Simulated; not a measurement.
BiBrO: the gap under strain

BiBrO, P4/nmm, a = 3.926 Å, c = 8.526 Å. The structure is a COD entry; whether it is the stable form wasn't checked. The program: r2SCAN, PAW, 500 eV, Γ-centred 6×6×4 mesh on 6 atoms, Gaussian smearing 0.02 eV; no spin polarisation. Series: strain along c alone, the other axes held, atoms relaxed; x is the strain in per cent. The gap is sought over the whole zone.

| x (%) | gap y (eV) |
| --- | --- |
| -6.0 | ? |
| -4.0 | 2.545 |
| -2.0 | 2.587 |
| 0.0 | 2.629 |
| 2.0 | 2.668 |
| 4.0 | 2.702 |
| 6.0 | 2.731 |

**Question.** Fit y = E0 + c1 x + c2 x² to the other rows, give the deformation potential for this strain, and predict the missing gap.

**Answer.** Least squares on the rows shown. y = 2.6295 + 0.019637 x − 0.00043304 x². The deformation potential is 100 c1 = 1.96 eV per unit strain. At x = -6.0 the fit asked for gives 2.496 eV. The run gave 2.506 eV, so the fit is 0.010 eV too low, 4.4 % of the span of the series, against an rms of 0.0010 eV on the fitted rows. The row lies outside the fitted range. With a term in x³ added, a fit to the same known rows predicts 2.503 eV, so most of the miss is curvature that the known rows already hold.

Spin-orbit coupling is left out, which matters for the bands of heavy elements.

Time and hardware: 14 of the runs behind this (inputs of 6 atoms) needed 15 to 91 s of wall time each (median 61 s), on one thread of Arm Neoverse V2. For example: r2SCAN single point, 15 s; r2SCAN relaxation (6 runs), 62 to 91 s each. Each time covers all that its run computed. The hosts were shared with other jobs. The program was a development build.
